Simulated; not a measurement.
**Trial structures of KMgH3**

KMgH3 was placed in 5 structures, taken from a database of computed structures, borrowed from other compounds or built from prototypes, and relaxed with PBEsol and then r2SCAN+rVV10 in a PAW code, symmetry kept. Energies are static, from a final single point; gaps are the least over its mesh and special points. Computed values for non-magnetic cells; some structures come from databases, others from prototypes and may be hypothetical.

```tsv
start	ends in	volume (Å³/atom)	energy, r2SCAN+rVV10 (meV/atom)	gap, r2SCAN+rVV10 (eV)	shaken (PBEsol)
CoNiO3 type (No. 2)	R-3	14.45	85	3.71	not tested
database cell Pm-3m (5 atoms)	Pm-3m	12.57	0	3.21	returns (10 atoms)
NaNbO3 type (No. 148)	R-3	14.46	85	3.71	not tested
NaNbO3 type (No. 161)	Pm-3m	12.58	0	3.21	not tested
BiSbTe3 type (No. 160)	R3m	12.78	317	2.35	falls 170 meV
```
Energies count from the lowest cell; the last column tells what a randomly displaced small cell does when relaxed without symmetry, which tests only the distortions that fit it.

Of the symmetric cells the lowest is the one started from database cell Pm-3m (5 atoms), which ends in Pm-3m (No. 221), 85 meV an atom below the next (NaNbO3 type (No. 148)). Other structures, not tried here, could lie lower.

The start from NaNbO3 type (No. 161) relaxes into the same structure as database cell Pm-3m (5 atoms). The start from CoNiO3 type (No. 2) relaxes into the same structure as NaNbO3 type (No. 148). The falls are PBEsol's, in meV an atom on the shaken cell's own mesh; a cell that falls isn't a minimum, and its place in the table may change once it distorts.

The cells in order of energy (the first three):
- database cell Pm-3m (5 atoms): Pm-3m, 12.57 Å³ an atom. K has 12 H at 2.81 Å; Mg has 6 H at 1.99 Å; H has 2 Mg at 1.99 Å and 4 K at 2.81 Å.
- NaNbO3 type (No. 148): R-3, 14.46 Å³ an atom. Around K lie 6 H at 2.50–2.79 Å; around Mg lie 6 H at 1.98–2.01 Å; around H lie 2 Mg at 1.98–2.01 Å and 2 K at 2.50–2.79 Å.
- BiSbTe3 type (No. 160): R3m, 12.78 Å³ an atom. Mg has 9 H at 1.92–2.47 Å; K has 6 H at 2.57–2.68 Å; H has 3 H at 2.43 Å and 3 Mg at 2.47 Å and 3 K at 2.57 Å; H has 3 Mg at 2.47 Å and 3 H at 2.51 Å and 3 K at 2.68 Å; H has 3 Mg at 1.92 Å and 6 H at 2.43–2.51 Å.

The lowest symmetric cell:
```
CELL_PARAMETERS angstrom
3.97639 0.00000 0.00000
0.00000 3.97639 0.00000
0.00000 0.00000 3.97639
ATOMIC_POSITIONS crystal
K 0.00000 0.00000 0.00000
Mg 0.50000 0.50000 0.50000
H 0.50000 0.00000 0.50000
H 0.50000 0.50000 0.00000
H 0.00000 0.50000 0.50000
```

Wall times with 5 to 10 atoms in the input: r2SCAN+rVV10 single point (5 runs), 4 to 50 s each; PBEsol relaxation (7 runs), 1.9 s to 9.8 min each; r2SCAN+rVV10 relaxation (5 runs), 6.2 s to 1.9 min each. They ran on 2 to 4 threads of various AMD EPYC and Arm Neoverse processors. Launch command of the longest: `dft run input.yaml --threads 2 --pin off --max-ram 2211MiB --backend cpu --events-out ev --progress --plain --runs-dir out`. This isn't a like-for-like benchmark. The hosts were shared with other jobs. The program was a development build.
